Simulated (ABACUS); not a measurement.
GaSb: equation of state with rPW86PBE

GaSb:

```
Sb Ga
1.0
     0.00000    3.05900    3.05900
     3.05900    0.00000    3.05900
     3.05900    3.05900    0.00000
Sb Ga
1 1
Direct
  0.75000 0.75000 0.75000
  0.00000 0.00000 0.00000
```

```
Program             : ABACUS 3.10.1
Task                : equation of state
Functional          : rPW86PBE
Potentials or basis : GBRV ultrasoft 1.5 PBE
Cutoff              : 544 eV
Density cutoff      : 4354 eV
Basis               : plane waves
k mesh              : 6 × 6 × 6
Occupations         : fermi-dirac, width 0.05 eV
Spin                : no spin polarisation
```

```json
{
  "Equilibrium volume": "31.49 Å³/atom (rough: see the caveat)",
  "Bulk modulus": "45 GPa (rough)"
}
```

Energy against volume, from the lowest point:
```
volume (Å³/atom)  energy (meV/atom)
          26.907             110.00
          28.052              55.67
          29.197              19.88
          30.342               0.00
```

All runs of the series together: 100 s on 4 threads of Intel(R) Xeon(R) Platinum 8488C (Sapphire Rapids), with other jobs on the host.

Caveat: the minimum lies near or beyond the end of the volumes run; the potentials were made for another functional, which shifts forces and pressure. Spin-orbit coupling is left out, which matters for the levels of Sb.
